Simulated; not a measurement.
**H$_{3}$ClO: what symmetry allows forces and stress to be**

```xyz
5
Lattice="2.3008 1.6307 3.3378 -2.3008 1.6307 3.3378 0.0000 -2.6344 3.0894" Properties=species:S:1:pos:R:3 pbc="T T T"
H     0.7425    0.8276    4.0637
H    -0.7425    0.8276    4.0637
H     0.0000   -0.7264    3.9898
Cl    0.0000   -0.0968    0.0626
O     0.0000    0.2363    4.4599
```

Method: DFT PBE, scalar-relativistic, plane waves, PAW.

Cutoff 420 eV; k points 6×6×6 on the computed 5-atom cell (Γ-centred); Gaussian smearing, width 0.02 eV; no spin polarisation.

This distorted cell has space group Cm, with 2 operations.

Without a calculation: in which directions can each atom feel a force?

A force must be left unchanged by every operation that keeps its atom in place, so it lies in the space that those operations leave fixed. Atoms that the group maps onto each other feel forces of one size.
```
atom site symmetry operations at the site equivalent to atom allowed force (Cartesian)
  H1              1                       1                   1                              any direction
  H2              1                       1                   1                              any direction
  H3              m                       2                   3  in the plane normal to (1.00, 0.00, 0.00)
 Cl4              m                       2                   4  in the plane normal to (1.00, 0.00, 0.00)
  O5              m                       2                   5  in the plane normal to (1.00, 0.00, 0.00)
```

That leaves 9 independent force components of 15, tied by 2 conditions that the forces sum to zero, so 7 remain. A relaxation in this cell that keeps the symmetry moves the atoms in these directions alone.

And the stress tensor?

It must be invariant under the point group, which leaves 4 independent components: xz, xy vanish.

Do the computed values obey this?

Yes. Forces (eV/Å):
```
H1   1.200 -0.708  0.185
H2  -1.200 -0.708  0.185
H3   0.000  1.539  0.564
Cl4  0.000  0.923 -0.107
O5   0.000 -1.047 -0.826
```

Stress (GPa, compression positive, xx yy zz yz xz xy): 7.53 -6.68 -0.02 -3.76 0.00 0.00. The program imposes the same operations on density, forces and stress, so this confirms the analysis and is no independent test of the calculation.

The cell holds layers, and where no dispersion correction was added their binding is poorly described.

The PBE single point behind this (5 atoms in its input) took 7.5 s of wall time on one thread (processor not recorded). The program was a development build.
